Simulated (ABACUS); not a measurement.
# Ge2Mo (I4/mmm) in ABACUS: notebook

The runs below take Ge2Mo through equation of state, with PBE.

Program: ABACUS 3.10.1. These are calculated values, not measurements. Logs are shortened: lines on timing, memory, paths and dates and some standing lists are left out, and cuts for length are marked.

### Step 1. The crystal as given

It takes space group I4/mmm (No. 139, tetragonal). Conventional cell: a = 3.320 Å, b = 3.320 Å, c = 8.186 Å, α = 90.00°, β = 90.00°, γ = 90.00°. Around Mo (site symmetry 4/mmm) lie 10 Ge at 2.70 to 2.77 Å. Around Ge (site symmetry 4mm) lie 5 Ge at 2.65 to 2.76 Å and 5 Mo at 2.70 to 2.77 Å.

The cell comes from a database or a generator and needn't be the stable form of this composition.

### Step 2. Equation of state, PBE, 14.14 Å³/atom (volume scaled by 0.94)

Input file INPUT:

```
INPUT_PARAMETERS
suffix              Ge2Mo
calculation         scf
basis_type          lcao
pseudo_dir          ./
orbital_dir         ./
symmetry            1
dft_functional      pbe
ecutwfc             100
pseudo_rcut         10
nspin               1
nbands              26
ks_solver           genelpa
smearing_method     fd
smearing_sigma      0.00367493
scf_thr             1e-07
scf_nmax            100
mixing_type         broyden
mixing_beta         0.7
cal_force           1
cal_stress          1
out_mul             1
```

Input file STRU:

```
ATOMIC_SPECIES
Mo 95.9500 Mo.upf
Ge 72.6300 Ge.upf

NUMERICAL_ORBITAL
Mo_confined-atom_7au_3s2p2d1f.orb
Ge_confined-atom_7au_2s2p2d.orb

LATTICE_CONSTANT
1.8897261246

LATTICE_VECTORS
-1.6262074357 1.6262074357 4.0096317354
1.6262074357 -1.6262074357 4.0096317354
1.6262074357 1.6262074357 -4.0096317354

ATOMIC_POSITIONS
Direct

Mo
0.0
1
0.0000000000 0.0000000000 0.0000000000 1 1 1

Ge
0.0
2
0.3383257100 0.3383257100 0.0000000000 1 1 1
0.6616742900 0.6616742900 0.0000000000 1 1 1
```

Input file KPT:

```
K_POINTS
0
Gamma
11 11 11 0 0 0
```

Potentials or basis: PseudoDojo NC SR 0.4.1 PBE standard, DZP LCAO (the cutoffs set its grid).

The run is started by

```console
$ OMP_NUM_THREADS=1 mpirun -np 4 abacus > log
```

running log:

```text
ABACUS v3.10.1

               Atomic-orbital Based Ab-initio Computation at UStc

 ------------------------------------------------------------------------------------

 READING GENERAL INFORMATION
                           global_out_dir = OUT.Ge2Mo/
                           global_in_card = INPUT
                               pseudo_dir = ./
                              orbital_dir = ./
                                    DSIZE = 4
                                    GSIZE = 1

 READING UNITCELL INFORMATION
                                    ntype = 2
                  lattice constant (Bohr) = 1.88973
              lattice constant (Angstrom) = 1

 READING ATOM TYPE 1
                               atom label = Mo
                      L=0, number of zeta = 3
                      L=1, number of zeta = 2
                      L=2, number of zeta = 2
                      L=3, number of zeta = 1
             number of atom for this type = 1

 READING ATOM TYPE 2
                               atom label = Ge
                      L=0, number of zeta = 2
                      L=1, number of zeta = 2
                      L=2, number of zeta = 2
             number of atom for this type = 2

                        TOTAL ATOM NUMBER = 3
DIRECT COORDINATES
    atom                   x                   y                   z     mag                  vx                  vy                  vz
taud_Mo1            0.0000000000        0.0000000000        0.0000000000  0.0000        0.0000000000        0.0000000000        0.0000000000
taud_Ge1            0.3383257100        0.3383257100        0.0000000000  0.0000        0.0000000000        0.0000000000        0.0000000000
taud_Ge2            0.6616742900        0.6616742900        0.0000000000  0.0000        0.0000000000        0.0000000000        0.0000000000

                          Volume (Bohr^3) = 286.229
                             Volume (A^3) = 42.4146

 Lattice vectors: (Cartesian coordinate: in unit of a_0)
             -1.62621            +1.62621            +4.00963
             +1.62621            -1.62621            +4.00963
             +1.62621            +1.62621            -4.00963
 Reciprocal vectors: (Cartesian coordinate: in unit of 2 pi/a_0)
                   +0           +0.307464             +0.1247
            +0.307464                  +0             +0.1247
            +0.307464           +0.307464                  +0
 The esolver type has been set to : ksdft_lcao

                PAO radial cut off (Bohr) = 10

 Read in pseudopotential file is Mo.upf
                     pseudopotential type = NC
          exchange-correlation functional = PBE
                 nonlocal core correction = 1
                        valence electrons = 14
                                     lmax = 2
                           number of zeta = 4
                     number of projectors = 6
                           L of projector = 0
[... 194 lines left out ...]
                         PeriodicBoundary = 1
                        Radius(unit:lat0) = 9.46
                                   glayer = [ 5, 5, 6 ]
                             glayer_minus = [ 4, 4, 5 ]

Find the coordinate range of the input atom(unit:lat0).
                                  min_tau = [ -21.1, -21.1, -52.1 ]
                                  max_tau = [ 21.1, 21.1, 57.4 ]
                                BoxNumber = [ 9, 9, 11 ]

 SETUP EXTENDED REAL SPACE GRID FOR GRID INTEGRATION
                          real space grid = [ 60, 60, 60 ]
                 big cell numbers in grid = [ 20, 20, 20 ]
             meshcell numbers in big cell = [ 3, 3, 3 ]
                        extended fft grid = [ 25, 25, 33 ]
                dimension of extened grid = [ 71, 71, 87 ]
                            UnitCellTotal = 125
              Atom number in sub-FFT-grid = 3
    Local orbitals number in sub-FFT-grid = 62
                                ParaV.nnr = 58815
                                 init_chg = atomic

 LCAO ALGORITHM --------------- ION=   1  ELEC=   1--------------------------------

 Density error is 0.0460790196715
----------------------------------------------------------
     Energy           Rydberg                 eV
----------------------------------------------------------
 E_KohnSham     -497.7578045117      -6772.3423653292
 E_Harris       -501.0630278996      -6817.3122365675
 E_Fermi        1.4854914681         20.2111482970
----------------------------------------------------------
[... 80 lines left out ...]
 Density error is 8.91929769692e-08
----------------------------------------------------------
     Energy           Rydberg                 eV
----------------------------------------------------------
 E_KohnSham     -497.8307145760      -6773.3343576453
 E_KS(sigma->0) -497.8305356800      -6773.3319236400
 E_Harris       -497.8307141932      -6773.3343524376
 E_band         -5.6586964448        -76.9905149013
 E_one_elec     -111.5941390778      -1518.3161548630
 E_Hartree      93.0963577744        1266.6409287786
 E_xc           -108.3808986440      -1474.5977759193
 E_Ewald        -370.9516768365      -5047.0564876311
 E_entropy(-TS) -0.0003577920        -0.0048680106
 E_descf        0.0000000000         0.0000000000
 E_exx          0.0000000000         0.0000000000
 E_Fermi        1.4368325213         19.5491093618
----------------------------------------------------------

 charge density convergence is achieved
 final etot is -6773.3343576 eV
 EFERMI = 19.549109362 eV

 STATE ENERGY(eV) AND OCCUPATIONS    NSPIN == 1
 1/126 kpoint (Cartesian) = 0.0000 0.0000 0.0000 (1210 pws)
       1       -41.2885     0.00150263
       2       -15.4333     0.00150263
       3       -15.3817     0.00150263
       4       -15.3817     0.00150263
       5       -5.38339     0.00150263
       6       -5.38086     0.00150263
[... 158 lines left out ...]
      25        23.6426    3.34669e-38
      26        26.2528    7.12192e-61

[... levels at 120 further k points ...]

 correction force for each atom along direction 1 is 2.00950e-14
 correction force for each atom along direction 2 is 7.84558e-15
 correction force for each atom along direction 3 is -3.13031e-14
------------------------------------------------------------------------------------------
 TOTAL-FORCE (eV/Angstrom)
------------------------------------------------------------------------------------------
                       Mo1         0.0000000000         0.0000000000         0.0000000000
                       Ge1         0.0000000000         0.0000000000        -0.3657933513
                       Ge2         0.0000000000         0.0000000000         0.3657933513
------------------------------------------------------------------------------------------

----------------------------------------------------------------
 TOTAL-STRESS (KBAR)
----------------------------------------------------------------
       179.7525180907        -0.0000000000        -0.0000000000
        -0.0000000000       179.7525180907         0.0000000000
        -0.0000000000        -0.0000000000       211.9611162767
----------------------------------------------------------------
 TOTAL-PRESSURE: 190.488717 KBAR

 --------------------------------------------
 !FINAL_ETOT_IS -6773.3343576452834895 eV
 --------------------------------------------
```

stdout:

```text
ABACUS v3.10.1

               Atomic-orbital Based Ab-initio Computation at UStc

%%%%%%%%%%%%%%%%%%%%%%%%%%%%%%%%%%%%%%%%%%%%%%%%%%%%%%%%%%%%%%%%%%%%%%%%%%%%%%%%%%%%%%%%%%%%%%%%%%%%%%%%%
 Warning: the number of valence electrons in pseudopotential > 6 for Mo: [Kr] 4d5 5s1
[... 36 lines left out ...]
 TOTAL-STRESS (KBAR)
----------------------------------------------------------------
       179.7525180907        -0.0000000000        -0.0000000000
        -0.0000000000       179.7525180907         0.0000000000
        -0.0000000000        -0.0000000000       211.9611162767
----------------------------------------------------------------
 TOTAL-PRESSURE: 190.488717 KBAR
```

mulliken.txt:

```text
 0
CALCULATE THE MULLIkEN ANALYSIS FOR EACH ATOM
 Total charge:	42
Decomposed Mulliken populations
0                             Zeta of Mo              Spin 1
[... 28 lines left out ...]

fz^3                                   0              0.0345
fxz^2                                  0              0.0160
fyz^2                                  0              0.0084
fzx^2-zy^2                             0              0.0122
fxyz                                   0              0.0328
fx^3-3*xy^2                            0              0.0196
f3yx^2-y^3                             0              0.0174
SUM OVER M                                            0.1410
SUM OVER M+Zeta                                       0.1410

SUM OVER M+Zeta+L                                    14.0714

Total Charge on atom:                 Mo             14.0714
[... 65 lines left out ...]
SUM OVER M+Zeta+L                                    13.9643

Total Charge on atom:                 Ge             13.9643
```

Wall time 17 s (4 MPI ranks of AMD EPYC 7B13 (Zen 3), shared host); peak memory 0.52 GiB.

Results:

* Free energy: -6773.3344 eV
* Pressure: 19.0 GPa
* Largest force: 0.366 eV/Å
* Band gap on the k mesh: none (metal or under the smearing width)
* Mulliken charges: Mo -0.07; Ge +0.04 e

Caveat: the atomic orbitals were generated for these runs and aren't a published set; Mulliken charges move with the basis; the basis of atomic orbitals isn't converged, which shifts pressures, moduli and gaps.

### Step 3. Equation of state, PBE, 14.44 Å³/atom (volume scaled by 0.96)

INPUT is that of step 2.

STRU: that of step 2 with these lines changed.

```diff
@@ -12,5 +12,5 @@
 LATTICE_VECTORS
--1.6262074357 1.6262074357 4.0096317354
-1.6262074357 -1.6262074357 4.0096317354
-1.6262074357 1.6262074357 -4.0096317354
+-1.6376599780 1.6376599780 4.0378695089
+1.6376599780 -1.6376599780 4.0378695089
+1.6376599780 1.6376599780 -4.0378695089
```

KPT is that of step 2.

Potentials or basis: PseudoDojo NC SR 0.4.1 PBE standard, DZP LCAO (the cutoffs set its grid).

The run is started by

```console
$ OMP_NUM_THREADS=1 mpirun -np 4 abacus > log
```

It took 19 s on 4 MPI ranks of AMD EPYC 7B13 (Zen 3), shared host; peak memory 0.52 GiB.

Results (log left out):

```yaml
Free_energy: -6773.4277 eV
Pressure: 14.2 GPa
Largest_force: 0.287 eV/Å
Band_gap_on_the_k_mesh: none (metal or under the smearing width)
Mulliken_charges: Mo -0.07; Ge +0.03 e
```

Caveat: the atomic orbitals were generated for these runs and aren't a published set; Mulliken charges move with the basis; the basis of atomic orbitals isn't converged, which shifts pressures, moduli and gaps.

### Step 4. Equation of state, PBE, 14.74 Å³/atom (volume scaled by 0.98)

INPUT is that of step 3.

STRU: that of step 3 with these lines changed.

```diff
@@ -12,5 +12,5 @@
 LATTICE_VECTORS
--1.6376599780 1.6376599780 4.0378695089
-1.6376599780 -1.6376599780 4.0378695089
-1.6376599780 1.6376599780 -4.0378695089
+-1.6489545417 1.6489545417 4.0657177649
+1.6489545417 -1.6489545417 4.0657177649
+1.6489545417 1.6489545417 -4.0657177649
```

KPT is that of step 3.

The run is started by

```console
$ OMP_NUM_THREADS=1 mpirun -np 4 abacus > log
```

It took 19 s on 4 MPI ranks of AMD EPYC 7B13 (Zen 3), shared host; peak memory 0.52 GiB.

Results (log left out):

```yaml
Free_energy: -6773.4949 eV
Pressure: 9.8 GPa
Largest_force: 0.214 eV/Å
Band_gap_on_the_k_mesh: none (metal or under the smearing width)
Mulliken_charges: Mo -0.06; Ge +0.03 e
```

Caveat: the atomic orbitals were generated for these runs and aren't a published set; Mulliken charges move with the basis; the basis of atomic orbitals isn't converged, which shifts pressures, moduli and gaps.

### Step 5. Equation of state, PBE, 15.04 Å³/atom

INPUT is that of step 4.

STRU: that of step 4 with these lines changed.

```diff
@@ -12,5 +12,5 @@
 LATTICE_VECTORS
--1.6489545417 1.6489545417 4.0657177649
-1.6489545417 -1.6489545417 4.0657177649
-1.6489545417 1.6489545417 -4.0657177649
+-1.6600964644 1.6600964644 4.0931896642
+1.6600964644 -1.6600964644 4.0931896642
+1.6600964644 1.6600964644 -4.0931896642
```

KPT is that of step 4.

The run is started by

```console
$ OMP_NUM_THREADS=1 mpirun -np 4 abacus > log
```

It took 19 s on 4 MPI ranks of AMD EPYC 7B13 (Zen 3), shared host; peak memory 0.52 GiB.

The run converged. Its results:

| Item | Value |
| --- | --- |
| Free energy | -6773.5388 eV |
| Pressure | 5.9 GPa |
| Largest force | 0.146 eV/Å |
| Band gap on the k mesh | none (metal or under the smearing width) |
| Mulliken charges | Mo -0.06; Ge +0.03 e |

Caveat: the atomic orbitals were generated for these runs and aren't a published set; Mulliken charges move with the basis; the basis of atomic orbitals isn't converged, which shifts pressures, moduli and gaps.

### Step 6. Equation of state, PBE, 15.34 Å³/atom (volume scaled by 1.02)

INPUT is that of step 5.

STRU: that of step 5 with these lines changed.

```diff
@@ -12,5 +12,5 @@
 LATTICE_VECTORS
--1.6600964644 1.6600964644 4.0931896642
-1.6600964644 -1.6600964644 4.0931896642
-1.6600964644 1.6600964644 -4.0931896642
+-1.6710908011 1.6710908011 4.1202976705
+1.6710908011 -1.6710908011 4.1202976705
+1.6710908011 1.6710908011 -4.1202976705
```

KPT is that of step 5.

Potentials or basis: PseudoDojo NC SR 0.4.1 PBE standard, DZP LCAO (the cutoffs set its grid).

The run is started by

```console
$ OMP_NUM_THREADS=1 mpirun -np 4 abacus > log
```

Wall time 17 s (4 MPI ranks of AMD EPYC 7B13 (Zen 3), shared host); peak memory 0.52 GiB.

The run converged. Its results:

* Free energy: -6773.5620 eV
* Pressure: 2.4 GPa
* Largest force: 0.083 eV/Å
* Band gap on the k mesh: none (metal or under the smearing width)
* Mulliken charges: Mo -0.05; Ge +0.02 e

Caveat: the atomic orbitals were generated for these runs and aren't a published set; Mulliken charges move with the basis; the basis of atomic orbitals isn't converged, which shifts pressures, moduli and gaps.

### Step 7. Equation of state, PBE, 15.64 Å³/atom (volume scaled by 1.04)

INPUT is that of step 6.

STRU: that of step 6 with these lines changed.

```diff
@@ -12,5 +12,5 @@
 LATTICE_VECTORS
--1.6710908011 1.6710908011 4.1202976705
-1.6710908011 -1.6710908011 4.1202976705
-1.6710908011 1.6710908011 -4.1202976705
+-1.6819423442 1.6819423442 4.1470535999
+1.6819423442 -1.6819423442 4.1470535999
+1.6819423442 1.6819423442 -4.1470535999
```

KPT is that of step 6.

The run is started by

```console
$ OMP_NUM_THREADS=1 mpirun -np 4 abacus > log
```

Run time: 17 s. Hardware: 4 MPI ranks of AMD EPYC 7B13 (Zen 3), shared host; peak memory 0.48 GiB.

It converged, with:

```
Free energy            : -6773.5667 eV
Pressure               : -0.7 GPa
Largest force          : 0.024 eV/Å
Band gap on the k mesh : none (metal or under the smearing width)
Mulliken charges       : Mo -0.04; Ge +0.02 e
```

Caveat: the atomic orbitals were generated for these runs and aren't a published set; Mulliken charges move with the basis; the basis of atomic orbitals isn't converged, which shifts pressures, moduli and gaps.

### Step 8. Equation of state, PBE, 15.94 Å³/atom (volume scaled by 1.06)

INPUT is that of step 7.

STRU: that of step 7 with these lines changed.

```diff
@@ -12,5 +12,5 @@
 LATTICE_VECTORS
--1.6819423442 1.6819423442 4.1470535999
-1.6819423442 -1.6819423442 4.1470535999
-1.6819423442 1.6819423442 -4.1470535999
+-1.6926556416 1.6926556416 4.1734686662
+1.6926556416 -1.6926556416 4.1734686662
+1.6926556416 1.6926556416 -4.1734686662
```

KPT is that of step 7.

The run is started by

```console
$ OMP_NUM_THREADS=1 mpirun -np 4 abacus > log
```

It took 16 s on 4 MPI ranks of AMD EPYC 7B13 (Zen 3), shared host; peak memory 0.48 GiB.

It converged, with:

* Free energy: -6773.5547 eV
* Pressure: -3.5 GPa
* Largest force: 0.032 eV/Å
* Band gap on the k mesh: none (metal or under the smearing width)
* Mulliken charges: Mo -0.03; Ge +0.01 e

Caveat: the atomic orbitals were generated for these runs and aren't a published set; Mulliken charges move with the basis; the basis of atomic orbitals isn't converged, which shifts pressures, moduli and gaps.

### Step 9. Equation of state, PBE

Potentials or basis: PseudoDojo NC SR 0.4.1 PBE standard, DZP LCAO (the cutoffs set its grid).

This step only gathers the single runs of the series.

Results:

```
Equilibrium volume                        : 15.57 Å³/atom
Bulk modulus at fixed shape and positions : 156 GPa
Pressure derivative of the bulk modulus   : 4.8
```

Energy against volume, from the lowest point:
| volume (Å³/atom) | energy (meV/atom) |
| --- | --- |
| 14.138 | 77.46 |
| 14.439 | 46.34 |
| 14.740 | 23.95 |
| 15.041 | 9.29 |
| 15.341 | 1.56 |
| 15.642 | 0.00 |
| 15.943 | 4.01 |

Caveat: the atomic orbitals were generated for these runs and aren't a published set; the cell was scaled at fixed shape and fractional positions, which overstates the stiffness of a crystal with free parameters, most of all of layers and chains; the basis of atomic orbitals isn't converged, which shifts pressures, moduli and gaps.
